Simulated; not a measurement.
The system is TlBi2.

```xyz
3
Lattice="5.7087 0.0000 0.0000 -2.8543 4.9438 0.0000 0.0000 0.0000 3.3938" Properties=species:S:1:pos:R:3 pbc="T T T"
Bi    0.0000    3.2959    1.6969
Bi    2.8543    1.6479    1.6969
Tl    0.0000    0.0000    0.0000
```

The cell is a database's computed one.

- Program: an electronic-structure code
- Task: relaxation of cell and atoms
- Functional: revPBE
- Dispersion: D3(BJ)
- Potentials or basis: built-in PAW
- Cutoff: 420 eV (not typed: the program's choice for these potentials)
- k mesh: 6 × 6 × 8
- Occupations: fermi-dirac, width 0.05 eV
- Spin: no spin polarisation

At the start: volume 31.93 Å³/atom.

Task: Where does the relaxation end?

Result: It ends after 5 steps and the volume is 30.43 Å³/atom (-4.7 %); space group P6/mmm (No. 191, to 0.05 Å).

Step by step:
```
step  energy change (eV)  largest force (eV/Å)  volume (Å³)
   1              0.0000                0.0000        95.78
   2             -0.0300                0.0000        90.83
   3             -0.0304                0.0000        91.32
   4             -0.0304                0.0000        91.28
   5             -0.0294                0.0000        91.28
```

Final structure:
```
Bi Tl
1.0
     5.61724    0.00000    0.00000
    -2.80862    4.86468    0.00000
     0.00000    0.00000    3.34025
Bi Tl
2 1
Direct
  0.33333 0.66667 0.50000
  0.66667 0.33333 0.50000
  0.00000 0.00000 0.00000
```

Caveat: the plane-wave basis is chosen anew once the cell has moved, so the energies of steps on either side of that aren't comparable; pairwise dispersion overbinds metals, which lowers pressure and volume; the PAW data sets come from PBE, with cores solved anew for the run's functional, which leaves a small shift of forces and pressure.

The revPBE+D3(BJ) cell relaxation behind this (3 atoms in its input) took 14 s (wall time) on 2 threads of Arm Neoverse V1, with a peak memory of 0.42 GiB. Command: `dft run input.yaml --threads 2 --pin off --max-ram 5632MiB --backend cpu --events-out ev --progress --plain --runs-dir out`. The host was shared, so the time is rough. The program was a development build.
